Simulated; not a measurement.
LaCoO3, 10 atoms in the cell. The typed cell holds 10 atoms: a = 5.374 Å, b = 5.310 Å, c = 5.342 Å, α = 60.02°, β = 61.96°, γ = 61.00°.  The cell isn't the ideal one: strained by +4 %.

| Quantity | Value |
| --- | --- |
| Program | unnamed code |
| Task | single point |
| Functional | PBE |
| Potentials or basis | built-in PAW |
| Cutoff | 420 eV (not typed: the program's choice for these potentials) |
| k mesh | 5 × 5 × 5 |
| Occupations | fermi-dirac, width 0.05 eV |
| Spin | collinear spin, ferromagnetic start |
| Starting moments | [0.0, 0.0, 2.0, 2.0, 0.0, 0.0, 0.0, 0.0, 0.0, 0.0] μB |

Potentials or basis: built-in PAW.

The run is started by

```bash
$ dft run input.yaml --threads 4 --pin off --max-ram 11264MiB --backend cpu --events-out ev --progress --plain --runs-dir out
```

Hardware: 4 threads of Intel(R) Xeon(R) Platinum 8259CL CPU @ 2.50GHz (Skylake/Cascade Lake) (shared host).

**Question.** Estimate the wall time of this run.

**Answer.** It took 34 s on 4 threads of Intel(R) Xeon(R) Platinum 8259CL CPU @ 2.50GHz (Skylake/Cascade Lake), with other jobs on the host, peak memory 0.96 GiB. Counts: scf iterations 19, plane waves 2145, k points 63, bands 58.
